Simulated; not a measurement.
## How settings move the results for YAu

```
CELL_PARAMETERS angstrom
3.55900 0.00000 0.00000
0.00000 3.55900 0.00000
0.00000 0.00000 3.55900
ATOMIC_POSITIONS crystal
Y 0.50000 0.50000 0.50000
Au 0.00000 0.00000 0.00000
```

Atoms are numbered in the order listed.

The cell is COD entry 1510318, as deposited and not checked against the literature; nothing was relaxed.

No spin–orbit coupling, which matters for the heavy atoms here.

The calculation used an electronic-structure code, DFT, PBE, all-electron LAPW, scalar-relativistic.

Settings: a Γ-centred 10×10×10 k mesh, Fermi–Dirac smearing of 0.05 eV, basis error target 1 meV/atom, no spin polarisation. One setting is then changed at a time.

```csv
LAPW cutoff (eV),free energy less the base's (meV/atom),P (GPa)
194 (base),0.0,3.81
90,?,4.23
150,?,3.82
260,-0.1,3.81
320,-0.1,3.81
```

**Question.** Give the missing entry: row "90", column "free energy less the base's (meV/atom)".

**Answer.** 49.1.

**Question.** Fill in "free energy less the base's (meV/atom)" for the row "150".

**Answer.** 1.3.

Time and hardware: 5 timed runs behind this (inputs of 2 atoms) took 11 to 33 s of wall time each (median 22 s), on one thread of Arm Neoverse V2 (where recorded). Some hosts were shared, so the times are rough. The program was a development build.
